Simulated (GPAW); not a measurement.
Set up this calculation in GPAW 26.7.0, as an ASE script.

- Task: relaxation of cell and atoms
- Functional: PBEsol
- Potentials or basis: PAW data sets generated in the run's folder for this functional
- Cutoff: 600 eV
- Basis: pw
- k mesh: 10 × 10 × 10
- Occupations: fermi-dirac, width 0.05 eV
- Spin: no spin polarisation
- Target pressure: 10 GPa
- Maxiter: 150
- Optimizer: BFGS
- Fmax: 0.02 eV/Å
- Max steps: 60
- Target pressure: 10 GPa
- Convergence: density=1e-05 forces=0.0001

In:

```
In
1.0
    -1.88253    1.88253    1.88253
     1.88253   -1.88253    1.88253
     1.88253    1.88253   -1.88253
In
1
Cartesian
  0.0000 0.0000 0.0000
```

This isn't the form of In at room conditions, which is tetragonal.

These files were run (other wordings do the same):

run.py

```python
from ase import Atoms
from ase.filters import FrechetCellFilter
from ase.io import write
from ase.optimize import BFGS
from ase.units import GPa
from gpaw import GPAW, PW, setup_paths

setup_paths.insert(0, '.')

atoms = Atoms(['In'],
              cell=[[-1.88252524, 1.88252524, 1.88252524],
                    [1.88252524, -1.88252524, 1.88252524],
                    [1.88252524, 1.88252524, -1.88252524]],
              scaled_positions=[[0.0, 0.0, 0.0]],
              pbc=True)

calc = GPAW(mode=PW(600),
            xc='PBEsol',
            kpts={'size': (10, 10, 10), 'gamma': True},
            occupations={'name': 'fermi-dirac', 'width': 0.05},
            nbands=14,
            convergence={'density': 1e-05, 'forces': 0.0001},
            maxiter=150,
            txt='gpaw.txt')
atoms.calc = calc
opt = BFGS(FrechetCellFilter(atoms, scalar_pressure=10 * GPa), trajectory='relax.traj', logfile='-')
done = opt.run(fmax=0.02, steps=60)
calc.write('gs.gpw')
write('result.traj', atoms)
print('Converged:', done)
print('Cell:', atoms.cell.cellpar().round(4))
print('Volume:', round(atoms.get_volume(), 4))
print(atoms.get_scaled_positions().round(5))
```

Potentials or basis: PAW data sets generated in the run's folder for this functional, pw.

Launch:

```bash
$ gpaw-setup -f PBEsol In
$ OMP_NUM_THREADS=1 python run.py
```

Results of the run:

* Relaxed volume: 21.99 Å³/atom
* Relaxed cell: a = 3.057 Å, b = 3.057 Å, c = 3.057 Å, α = 109.47°, β = 109.47°, γ = 109.47°
* Space group after relaxing (to 0.05 Å): Im-3m (No. 229)
* Energy change on relaxing (the enthalpy is what falls): +88.5 meV/atom
* Ionic steps: 5
* Pressure after relaxing: 10.0 GPa
* Band gap on the k mesh: none (metal or under the smearing width)

Caveat: the real-space grid changes only in steps as the cell moves; the volume moved by over 15 % at a fixed basis, so the end points are rough.

Run time: 41 s on 1 thread of Arm Neoverse V2, on a shared host, peak memory 0.18 GiB.
